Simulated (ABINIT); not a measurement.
Here is an ABINIT 10.8.3 (patched build) calculation.

run.abi

```
# Datasets: ground state, then fixed potential
ndtset 2

# Pseudopotentials
pp_dirpath "./"
pseudos "Hg.GGA_PBE-JTH.xml, S.GGA_PBE-JTH.xml"

# Structure
acell 4.145 4.145 9.496 Angstrom
rprim
     1.0000000000     0.0000000000     0.0000000000
    -0.5000000000     0.8660254038     0.0000000000
     0.0000000000     0.0000000000     1.0000000000
ntypat 2
znucl 80 16
natom 6
typat 1 1 1 2 2 2
xcart
     0.5807145000     1.0058270187     0.0000000000
    -1.4917855000     2.5838482800     3.1653333330
     2.9835710000     0.0000000000     6.3306666670
     1.0592547500     1.8346830452     4.7480000000
    -1.0132452500     1.7549922535     7.9133333330
     2.0264905000     0.0000000000     1.5826666670 Angstrom

# Plane-wave basis
ecut 20.0
pawecutdg 40.0
pawxcdev 0

# Exchange and correlation
ixc -116133

# Bands and occupations
occopt 3
tsmear 0.05 eV

# SCF cycle
nstep 100

# Output
iomode 3
prtwf 0
prteig 0
prtebands 0
prtden1 1

# Dataset 1
kptopt1 1
ngkpt1 8 8 3
nshiftk1 1
shiftk1 0.0 0.0 0.0
nband1 33
tolvrs1 1.0e-9

# Dataset 2: bands along G-M-K-G-A-L-H-A
iscf2 -2
getden2 1
nband2 39
nbdbuf2 4
tolwfr2 1.0e-11
kptopt2 -7
ndivsm2 5
prteig2 1
kptbounds2
     0.0000000000     0.0000000000     0.0000000000
     0.5000000000     0.0000000000     0.0000000000
     0.3333333333     0.3333333333     0.0000000000
     0.0000000000     0.0000000000     0.0000000000
     0.0000000000     0.0000000000     0.5000000000
     0.5000000000     0.0000000000     0.5000000000
     0.3333333333     0.3333333333     0.5000000000
     0.0000000000     0.0000000000     0.5000000000
```

Potentials or basis: JTH PAW PBE v2.0.

Launch:

```console
$ abinit run.abi > log 2>&1
```

(1) What does it give for the largest force?

(2) What does it give for the band gap on the k mesh?

## Answers

(1) 0.275 eV/Å.

(2) 1.34 eV, indirect (least direct gap 1.37 eV).

Caveat: the PAW data sets were made with another functional, which shifts forces and pressure a little; spin-orbit coupling is left out, which moves the levels of the heavy elements.

Time and hardware: a run of the PBEsol band structure behind this (6 atoms in its input) took 13 min of wall time on one thread of Arm Neoverse V2. The host was shared with other jobs.
